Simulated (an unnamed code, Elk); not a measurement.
Band structure of MgS

```
Mg S
1.0
     0.00000    2.60165    2.60165
     2.60165    0.00000    2.60165
     2.60165    2.60165    0.00000
Mg S
1 1
Cartesian
  0.0000 0.0000 0.0000
  2.6016 2.6016 2.6016
```

Atoms are numbered in the order listed.

Conventional cell: a = 5.203 Å, b = 5.203 Å, c = 5.203 Å, α = 90.00°, β = 90.00°, γ = 90.00°. Mg (atom 1) has 6 S at 2.60 Å as nearest neighbours. S (atom 2) has 6 Mg at 2.60 Å as nearest neighbours.

The cell is COD entry 9008672, as deposited and not checked against the literature; nothing was relaxed.

Computed with DFT, PBE, all-electron APW+lo, Dirac cores, scalar-relativistic bands with second-variational spin-orbit coupling (Elk 11.2.3 with local patches).

Numerical set-up: a Γ-centred 8×8×8 k mesh, Fermi–Dirac smearing of 0.0272 eV, R·Kmax = 8 on the mean sphere radius, lmax = 10, no spin polarisation; local orbitals for empty d or f shells were added to the species files; the unnamed code's LAPW agrees with Elk's plain run of this crystal within 0.15 eV in the gap (where the two part, Elk's levels and gaps are left out); second-variational spin–orbit splittings of p shells run somewhat low.

Points in fractions of the reciprocal vectors of this cell: Γ (0, 0, 0), X (0.5, 0, 0.5), U (0.625, 0.25, 0.625), K (0.375, 0.375, 0.75), L (0.5, 0.5, 0.5), W (0.5, 0.25, 0.75). The path joins them by straight lines in the order Γ–X–U–K–Γ–L–W–X; legs that retrace an earlier one aren't tabulated. Energies are in eV from the top of the valence band.

(1) Metal or insulator at this level of theory?

(2) Tabulate bands 12 to 19, counted from the lowest band of the run, along the path.

(3) What is the character of the state at the top of the valence band on the path?

(4) What is the character of the state at the bottom of the conduction band on the path?

Answers

(1) An insulator or semiconductor: gap 2.76 eV, indirect from Γ to X (0.5, 0, 0.5).

(2) 
```
k (1/Å)  point  band 12  band 13  band 14  band 15  band 16  band 17  band 18  band 19
   0.00      Γ    -0.09     0.00     0.00     0.00     0.00     3.69     3.69     7.89
   0.24           -0.74    -0.27    -0.27    -0.22    -0.22     4.50     4.50     7.23
   0.48           -1.98    -0.76    -0.76    -0.71    -0.71     5.41     5.41     6.10
   0.72           -3.11    -1.26    -1.26    -1.21    -1.21     4.30     4.30     5.16
   0.97           -3.91    -1.61    -1.61    -1.56    -1.56     3.17     3.17     4.56
   1.21      X    -4.21    -1.73    -1.73    -1.68    -1.68     2.76     2.76     4.36
   1.35           -4.16    -1.99    -1.99    -1.67    -1.67     2.98     2.98     4.64
   1.49           -3.99    -2.59    -2.59    -1.56    -1.56     3.42     3.42     5.48
   1.63      U    -3.71    -3.21    -3.21    -1.39    -1.39     3.88     3.88     6.66
   1.82           -3.68    -3.16    -3.16    -1.58    -1.58     4.51     4.51     7.12
   2.00           -3.73    -2.95    -2.95    -1.85    -1.85     5.25     5.25     6.99
   2.19           -3.68    -3.16    -3.16    -1.58    -1.58     4.51     4.51     7.12
   2.37      K    -3.71    -3.21    -3.21    -1.39    -1.39     3.88     3.88     6.66
   2.63           -3.82    -2.98    -2.98    -0.96    -0.96     4.88     4.88     7.94
   2.89           -3.52    -2.02    -2.02    -0.52    -0.52     6.01     6.01     7.29
   3.14           -2.45    -1.03    -1.03    -0.20    -0.20     5.73     5.73     7.15
   3.40           -0.97    -0.29    -0.29    -0.06    -0.06     4.52     4.52     7.45
   3.65      Γ    -0.09     0.00     0.00     0.00     0.00     3.69     3.69     7.89
   3.86           -0.76    -0.13    -0.13    -0.07    -0.07     4.27     4.27     7.65
   4.07           -2.13    -0.29    -0.29    -0.23    -0.23     4.92     4.92     7.78
   4.28           -3.48    -0.47    -0.47    -0.41    -0.41     4.84     4.84     7.46
   4.49           -4.48    -0.60    -0.60    -0.54    -0.54     4.61     4.61     7.02
   4.70      L    -4.85    -0.65    -0.65    -0.59    -0.59     4.52     4.52     6.86
   4.91           -4.72    -1.16    -1.16    -0.75    -0.75     5.10     5.10     6.28
   5.13           -4.33    -2.16    -2.16    -1.18    -1.18     5.54     5.54     6.08
   5.34           -3.73    -2.95    -2.95    -1.85    -1.85     5.25     5.25     6.99
   5.55      W    -3.26    -3.23    -3.23    -2.38    -2.38     5.22     5.22     7.90
   5.76           -3.77    -2.60    -2.60    -2.24    -2.24     4.39     4.39     6.18
   5.96           -4.10    -1.99    -1.99    -1.90    -1.90     3.25     3.25     4.88
   6.16      X    -4.21    -1.73    -1.73    -1.68    -1.68     2.76     2.76     4.36
```

(3) S p 70 %, Mg p 3 % inside the spheres, with 27 % between them (or in higher l).

(4) Mg s 37 %, S d 11 %, S s 4 % inside the spheres, with 48 % between them (or in higher l).

Wall times with 2 atoms in the input: unnamed code, 5.9 s on one thread (processor not recorded). The unnamed code was a development build.
